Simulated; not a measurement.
Relaxed sheet of GaSe, cell area A = 12.310 Å²:

```
CELL_PARAMETERS angstrom
3.77013 0.00000 0.00000
-1.88507 3.26503 0.00000
0.00000 0.00000 35.59096
ATOMIC_POSITIONS crystal
Se 0.33333 0.66667 0.43246
Ga 0.66667 0.33333 0.46566
Ga 0.66667 0.33333 0.53437
Se 0.33333 0.66667 0.56757
```

Level of theory: DFT PBE+D3(BJ), scalar-relativistic, plane waves, PAW. Settings: cutoff 420 eV, Γ-centred mesh 12×12×1 on the computed 4-atom cell, Gaussian smearing of 0.02 eV; no spin polarisation. The sheet is isolated along c (Coulomb cut-off).

Under strain along y with x held, atoms relaxed, stress positive in compression; ΔE is the free energy at this smearing, of which the stress is the derivative:

| strain (%) | σxx (N/m) | σyy (N/m) | ΔE (meV/cell) | thickness (Å) |
| --- | --- | --- | --- | --- |
| -2 | 0.385 | 1.557 | 11.75 | 4.842 |
| +2 | -0.308 | -1.407 | 10.96 | 4.776 |

Q: Which in-plane elastic constants follow from the stresses?

A: Central differences over Δε = 0.04 give C22 = 74.1 N/m from the stress along the strain and C12 = 17.3 N/m from the stress across it. The sheet is hexagonal, so C22 = C11: Poisson's ratio is C12/C11 = 0.23, Young's modulus (C11² − C12²)/C11 = 70 N/m and the shear modulus (C11 − C12)/2 = 28.4 N/m.

Q: Do the energies agree?

A: The second difference [ΔE(−ε) + ΔE(+ε)]/(A·ε²) = (11.75 + 10.96) meV/(12.310 Å² × 0.0004) × 16.02 N/m per eV/Å² = 73.9 N/m should equal C22 = 74.1 N/m; they differ by 0.3 %, so the two routes agree. The stress in compression and in tension differ in size because of the third-order constants.

Q: The unstrained thickness between the outer atoms is 4.809 Å. How does it respond?

A: d ln t/dε = (4.776 − 4.842)/(4.809 × 0.04) = -0.34: the sheet thins as it is stretched, as its bonds turn towards the plane.

Q: The gap on the k mesh is 2.271 eV at −2 %, 2.050 eV unstrained and 1.816 eV at +2 %. What is its slope?

A: On the stretched side -117 meV a percent, on the compressed side -111 meV a percent.

Wall-clock times with 4 atoms in the input, where recorded: PBE+D3(BJ) cell relaxation (2 runs), 2 to 2.5 min each on 1 to 2 threads; PBE+D3(BJ) relaxation (3 runs), 4.8 to 5.2 min each on 2 threads. They ran on Arm Neoverse V2 or Intel Xeon at 2.5 GHz (Skylake/Cascade Lake). Launch command of the longest: `dft run input.yaml --threads 2 --pin off --max-ram 5120MiB --backend cpu --events-out ev --progress --plain --runs-dir out`. The times give a sense of scale, and aren't a controlled comparison. The hosts were shared, so the times are rough. The program was a development build.
